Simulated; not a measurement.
A run of the program is set up as follows.

Contents of input.yaml:

```yaml
crystal:
  lattice:
    - [2.83, 0.0, 0.0]
    - [0.0, 2.83, 0.0]
    - [0.0, 0.0, 3.66]
  atoms:
    - { symbol: Pt, position: [0.5, 0.5, 0.5] }
    - { symbol: Mn, position: [0.0, 0.0, 0.0], spin: 4.0 }
hamiltonian:
  xc: pbe
  pseudopotentials: { kind: paw }
magnetization:
  spin_polarized: true
  initial_magnetization: 4.0
  spin_locking: { lock_magnetization: hard }
kpoints:
  mp_grid: { grid: [8, 8, 6] }
scf:
  occupations: { method: fermi_dirac, width: 0.05 }
  lower_state_search: "off"
output:
  forces: true
  stress: true
  eigenvalues: true
```

Potentials or basis: built-in PAW.

Command:

```bash
$ dft run input.yaml --threads 2 --pin off --max-ram 5632MiB --backend cpu --events-out ev --progress --plain --runs-dir out
```

Problem. What does it give for the pressure?

Solution. 2.3 GPa.

Stress tensor (GPa, compression positive):
```
2.67 0.00 0.00
0.00 2.67 0.00
0.00 0.00 1.51
```

Caveat: the total moment is fixed, so each spin has its own Fermi level; the thresholds are loose for stress. Spin-orbit coupling is left out, which matters for the levels of Pt.

Cost: a run of the PBE single point behind this (2 atoms in its input) took 3.3 s (wall time) on 2 threads of Arm Neoverse V1, with a peak memory of 0.34 GiB. The host was shared, and the program was a development build.
